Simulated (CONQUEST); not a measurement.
The system is GaP.

```xyz
4
Lattice="3.8541 0.0000 0.0000 0.0000 3.8541 0.0000 0.0000 0.0000 5.4505" Properties=species:S:1:pos:R:3 pbc="T T T"
Ga    0.0341    0.0276    5.4039
Ga    1.9612    1.9547    2.6786
P     0.0007    1.9280    1.3483
P     1.9278    0.0010    4.0736
```

The cell isn't the ideal one: atoms moved at random, drawn with an rms of 0.05 Å.

Base run:

```yaml
Program: CONQUEST 1.3
Functional: PBE
Potentials_or_basis: PseudoDojo NC PBE, DZP, multi-site functions of range 6.5 bohr, grid cutoff 120 Ha
k_mesh: 7 × 7 × 5
Occupations: fermi-dirac, width 0.05 eV
Spin: no spin polarisation
```

Its results: band gap on the k mesh 2.32 eV; pressure 4.4 GPa; largest force 0.587 eV/Å.

Q: After a change of settings the same cell gave: band gap on the k mesh 1.49 eV; pressure 3.8 GPa; largest force 0.594 eV/Å. Which change was it?
A. potentials or basis from PseudoDojo NC PBE, DZP, multi-site functions of range 6.5 bohr, grid cutoff 120 Ha to PseudoDojo NC PBE, DZP, multi-site functions of range 5 bohr, grid cutoff 120 Ha
B. potentials or basis from PseudoDojo NC PBE, DZP, multi-site functions of range 6.5 bohr, grid cutoff 120 Ha to PseudoDojo NC PBE, SZ, grid cutoff 120 Ha
C. potentials or basis from PseudoDojo NC PBE, DZP, multi-site functions of range 6.5 bohr, grid cutoff 120 Ha to PseudoDojo NC PBE, DZP, multi-site functions of range 3 bohr, grid cutoff 120 Ha
D. potentials or basis from PseudoDojo NC PBE, DZP, multi-site functions of range 6.5 bohr, grid cutoff 120 Ha to PseudoDojo NC PBE, DZP, multi-site functions of range 10 bohr, grid cutoff 120 Ha

A: D.

Caveats: multi-site functions contract the basis, which raises the energy a little and makes forces and stress less exact; an odd mesh through Γ misses points on the zone boundary, where band edges often lie; the basis of atomic orbitals isn't converged, which shifts pressures, moduli and gaps.

Run times: 10 timed runs behind this (PBE single point) took 10 s to 2.6 min of wall time each (median 58 s), on one thread of Intel Xeon 6975P-C (Granite Rapids). Launch command: `Conquest`. The hosts were shared, so the times are rough.
